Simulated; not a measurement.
Ta₂Cd₂O₇, one structure, two calculations

Cell: a COD entry, taken as it stands.

```cif
data_Ta2Cd2O7
_symmetry_space_group_name_H-M 'Fd-3m:1'
_symmetry_Int_Tables_number 227
_cell_length_a 10.3800
_cell_length_b 10.3800
_cell_length_c 10.3800
_cell_angle_alpha 90.000
_cell_angle_beta 90.000
_cell_angle_gamma 90.000
loop_
_atom_site_label
_atom_site_type_symbol
_atom_site_symmetry_multiplicity
_atom_site_Wyckoff_symbol
_atom_site_fract_x
_atom_site_fract_y
_atom_site_fract_z
Ta Ta 16 d 0.1250 0.1250 0.6250
Cd Cd 16 c 0.6250 0.6250 0.1250
O9 O 8 a 0.5000 0.5000 0.0000
O11 O 48 f 0.2000 0.5000 0.0000
```

One atom of each set is listed; the run and its k-mesh use a cell of 22 atoms with edges of 7.34, 7.34, 7.34 Å.

First run. Method: Kohn–Sham DFT, PBE, plane waves and PAW, scalar-relativistic, 420 eV cutoff, Γ-centred 4×4×4 k-points, Fermi–Dirac smearing 0.01 eV.

```csv
site,V_zz (10²¹ V/m²),η
Ta,19.01,0.00
Cd,-14.26,0.00
O11,-1.09,0.88
```

Second run. The same atoms and settings, except that the functional is r2SCAN and the cutoff is 500 eV.

Problem. What does the second run give?

Solution. 

```tsv
site	V_zz	η	change of V_zz
Ta	19.18	0.00	+0.17
Cd	-16.20	0.00	-1.94
O11	-1.24	0.57	-0.15
```

The largest change of V_zz is on Cd, from -14.26 to -16.20. In per cent, |V_zz| changes by +1 on Ta, +14 on Cd, +14 on O (all sites that start above 0.5). Where |V_zz| stays above 0.1, η moves most on O11, from 0.88 to 0.57. Sites without a gradient aren't listed.

Without spin–orbit coupling the gradients at and beside Ta can be off by some per cent, at some sites by more. With these PAW files V_zz is typically within 2 to 3 % of all-electron values, but misses above 10 % occur on Ta.
For the first run: The largest force is 0.9 eV/Å, so the atoms aren't at the calculated equilibrium and relaxing them would move these values.
For the second run: The largest force is 1.1 eV/Å, so the atoms aren't at the calculated equilibrium and relaxing them would move these values.

Time and hardware: of two timed runs behind this (inputs of 22 atoms), the shorter took 17 s of wall time and the longer 33 s, on 4 threads of Arm Neoverse N1. Launch command: `dft run input.yaml --threads 4 --pin off --max-ram 8192MiB --backend cpu --events-out ev --progress --plain --runs-dir out`. The hosts were shared with other jobs. The program was a development build.
